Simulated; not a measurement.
# A failed SCF run of Fe

We look at Fe: a measured crystal structure (space group Im-3m), with 1 atom per cell. Source: COD entry 9013479; it may be a high-temperature, high-pressure or metastable form.

Computed with DFT, r2SCAN, PAW, plane waves, scalar-relativistic.

```yaml
crystal:
  lattice:
    - [-1.4455, 1.4455, 1.4455]
    - [1.4455, -1.4455, 1.4455]
    - [1.4455, 1.4455, -1.4455]
  atoms:
    - { symbol: Fe, position: [0.0, 0.0, 0.0], spin: 4.0 }
magnetization:
  spin_polarized: true
hamiltonian:
  xc: r2scan
  pseudopotentials: { kind: paw }
basis:
  ecutwfc: 500
kpoints:
  mp_grid: { grid: [11, 11, 11] }
scf:
  occupations: { method: gaussian, width: 0.05 }
  lower_state_search: "off"
  max_iter: 10
output:
  forces: true
  stress: true
```

The starting density is a sum of atomic densities.

r2SCAN tends to overstate moments and magnetic energies in itinerant metals. With one magnetic atom in the cell its copies can only be parallel; orders in a larger cell may lie lower. Only one magnetic start was run, with no search, so the state need not be the lowest.

Launched as:
```sh
dft run input.yaml --threads 2 --pin off --max-ram 5120MiB --backend cpu --events-out ev --progress --plain --runs-dir out
```

Wall time and machine: 1.9 s on 2 threads of Arm Neoverse V1, on a shared host, peak memory 0.26 GiB.

```
SCF iter   1: F=-4485.639826 eV  HF=-4485.468710 eV  |F-HF|=1.71e-1  |Δ(HF+E_count)|=         —  Δρ=7.78e-2 (↑7.78e-2 ↓4.35e-2)  dr2=2.53e-1  dr2_τ=1.62e-2  dr2_m=3.56e-1  M=3.025 μB ∫|m|=3.146 μB  β_m=1.20  ethr=1.58e-3  ⟨swp⟩=1.0  Hψ=10953  notcnv=0
Mixer restart at iter 1: flushing history
preconditioner: auto → none  [metal: Δε(μ)=0.013 eV  Ē_g=15.690 eV  σ=0.050 eV  W_gap=0.14  n_scr=0 (ndim 8)  ℏωp=30.2 eV  f_vac=0.000  D(μ)=1.72/eV (n_scr^D=18)]
spin-set hold released at iteration 1 (the charge has settled, or the pull on large starting moments outlasts its swing): the magnetisation degrees of freedom join the quasi-Newton model from the next iteration; the mixer history was flushed
SCF iter   2: F=-4485.846583 eV  HF=-4485.710132 eV  |F-HF|=1.36e-1  |Δ(HF+E_count)|=   2.41e-1  Δρ=1.28e-2 (↑1.28e-2 ↓9.72e-3)  dr2=5.73e-3  dr2_τ=9.75e-4  dr2_m=8.65e-3  M=2.782 μB ∫|m|=3.114 μB  β_m=1.20  ethr=1.58e-3  ⟨swp⟩=2.3  Hψ=3260  notcnv=0  κ⁻¹=1.0e0(r=1)
SCF iter   3: F=-4485.866969 eV  HF=-4485.803861 eV  |F-HF|=6.31e-2  |Δ(HF+E_count)|=   9.37e-2  Δρ=7.94e-3 (↑7.94e-3 ↓7.80e-3)  dr2=3.42e-3  dr2_τ=3.26e-4  dr2_m=3.68e-3  M=2.724 μB ∫|m|=3.086 μB  β_m=1.20  ethr=3.58e-5  ⟨swp⟩=2.5  Hψ=4212  notcnv=0  defer=29  κ⁻¹=1.3e-2(r=2)
SCF iter   4: F=-4485.876973 eV  HF=-4485.828982 eV  |F-HF|=4.80e-2  |Δ(HF+E_count)|=   2.51e-2  Δρ=6.95e-3 (↑6.95e-3 ↓6.51e-3)  dr2=1.82e-3  dr2_τ=1.48e-4  dr2_m=3.04e-3  M=2.674 μB ∫|m|=3.051 μB  β_m=1.20  ethr=2.14e-5  ⟨swp⟩=2.6  Hψ=3303  notcnv=0  defer=29  κ⁻¹=3.6e-4(r=3)
SCF iter   5: F=-4485.887080 eV  HF=-4485.864989 eV  |F-HF|=2.21e-2  |Δ(HF+E_count)|=   3.60e-2  Δρ=2.68e-3 (↑2.68e-3 ↓2.44e-3)  dr2=4.56e-4  dr2_τ=2.04e-5  dr2_m=2.17e-4  M=2.623 μB ∫|m|=3.004 μB  β_m=1.20  ethr=1.14e-5  ⟨swp⟩=2.1  Hψ=3553  notcnv=0  defer=29  κ⁻¹=2.0e-4(r=4)
SCF iter   6: F=-4485.888839 eV  HF=-4485.880719 eV  |F-HF|=8.12e-3  |Δ(HF+E_count)|=   1.57e-2  Δρ=1.45e-3 (↑1.45e-3 ↓1.37e-3)  dr2=2.33e-4  dr2_τ=4.66e-6  dr2_m=5.50e-6  M=2.616 μB ∫|m|=2.990 μB  β_m=1.20  ethr=2.85e-6  ⟨swp⟩=2.0  Hψ=3390  notcnv=0  defer=30  κ⁻¹=6.3e-5(r=5)
SCF iter   7: F=-4485.889765 eV  HF=-4485.889552 eV  |F-HF|=2.13e-4  |Δ(HF+E_count)|=   8.83e-3  Δρ=1.74e-3 (↑1.49e-3 ↓1.74e-3)  dr2=2.11e-5  dr2_τ=4.68e-6  dr2_m=2.75e-4  M=2.610 μB ∫|m|=2.974 μB  β_m=1.20  ethr=1.46e-6  ⟨swp⟩=2.0  Hψ=3428  notcnv=0  defer=36  κ⁻¹=1.1e-5(r=6)
SCF iter   8: F=-4485.889816 eV  HF=-4485.889805 eV  |F-HF|=1.03e-5  |Δ(HF+E_count)|=   2.53e-4  Δρ=4.62e-4 (↑4.06e-4 ↓4.62e-4)  dr2=3.36e-6  dr2_τ=6.13e-7  dr2_m=1.78e-5  M=2.609 μB ∫|m|=2.972 μB  β_m=1.20  ethr=1.32e-7  ⟨swp⟩=1.0  Hψ=4512  notcnv=0  κ⁻¹=7.1e-6(r=7)
SCF iter   9: F=-4485.889820 eV  HF=-4485.889819 eV  |F-HF|=1.17e-6  |Δ(HF+E_count)|=   1.40e-5  Δρ=1.29e-4 (↑1.02e-4 ↓1.29e-4)  dr2=6.46e-7  dr2_τ=1.09e-7  dr2_m=7.72e-7  M=2.609 μB ∫|m|=2.971 μB  β_m=1.20  ethr=2.10e-8  ⟨swp⟩=1.1  Hψ=4416  notcnv=0  κ⁻¹=3.3e-7(r=8)
SCF iter  10: F=-4485.889821 eV  HF=-4485.889820 eV  |F-HF|=9.20e-7  |Δ(HF+E_count)|=   8.24e-7  Δρ=1.33e-4 (↑8.28e-5 ↓1.33e-4)  dr2=5.33e-7  dr2_τ=2.48e-8  dr2_m=1.22e-6  M=2.609 μB ∫|m|=2.971 μB  β_m=1.20  ethr=4.03e-9  ⟨swp⟩=1.1  Hψ=4394  notcnv=0  κ⁻¹=4.6e-6(r=8)
did not converge after 10 iterations: onsite_residual = 2.88e-6 (threshold 1.00e-7), under the density mixer `broyden`, which `scf.mixing.algorithm: auto` chose by the deck's other keys (type `scf.mixing.algorithm: broyden` to keep it) [...]
```

Diagnose the failure and say what to change.

The run is cut off after 10 iterations, too early to settle (residual 3.6e-01 eV at the start, 1.2e-06 eV at the end). The test that isn't met at the end is that of the on-site occupations (PAW one-centre and Hubbard) (residual 2.88e-6 eV). The setting at fault is “iteration limit 10”: with the default settings (Broyden mixing, preconditioner none) the same cell converges in 12 iterations, spin-polarised, site moments Fe1 2.78 μB, total 2.61 μB per cell, no gap on the k-mesh. The iteration limit is simply too low. Changes that cure it: iteration limit raised to 200 (12 iterations).
